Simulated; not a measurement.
## LiHS (Ama2)

Method: DFT PBEsol, scalar-relativistic, plane waves, PAW.

Plane waves to 420 eV, a k mesh through Γ of 4×6×6 on the computed 6-atom cell and Gaussian smearing (0.02 eV); no spin polarisation.

The structure is relaxed at this level of theory with its symmetry kept. Whether it is the stable form of this composition wasn't checked.

```xyz
6
Lattice="6.1044 0.0000 0.0000 0.0000 2.7573 2.7127 0.0000 -2.7573 2.7127" Properties=species:S:1:pos:R:3 pbc="T T T"
Li    3.0522    0.0000    2.7299
Li    0.0000    0.0000    2.7299
H     1.5261   -2.3961    3.0185
H     4.5783    2.3961    3.0185
S     4.5783    1.4543    4.0012
S     1.5261   -1.4543    4.0012
```

```json
{"Space group": "Ama2 (No. 40)", "Volume per atom": "15.22 Å³", "Formation energy from the elements' standard states (uncorrected)": "-0.785 eV/atom", "Kohn–Sham band gap": "3.23 eV, direct at Γ", "Löwdin character of the top 1 eV of the valence band": "S 3p 97 %", "Löwdin character of the lowest 1 eV of the conduction band": "H 1s 43 %, S 3p 27 %, S 3s 14 %, unprojected 13 %", "Electron masses at the edge by Cartesian direction of the standard setting (m_e; degenerate bands sorted by energy; no spin-orbit coupling)": "x: 0.73; y: 0.39; z: 0.42", "Hole masses at the edge by Cartesian direction of the standard setting (m_e; degenerate bands sorted by energy; no spin-orbit coupling)": "x: 0.44; y: 2.0; z: 1.8", "Bulk modulus": "22.5 GPa", "Its pressure derivative": "2.7", "Electronic dielectric constant xx, yy, zz of the standard setting (independent particles)": "3.6, 3.8, 3.8", "Bader charges (e)": "Li (2 in the cell) 0.87, H (2 in the cell) 0.02, S (2 in the cell) -0.89"}
```

Cost: 12 runs of about 4 core-minutes in all, on Intel Xeon 6975P-C (Granite Rapids) (shared hosts).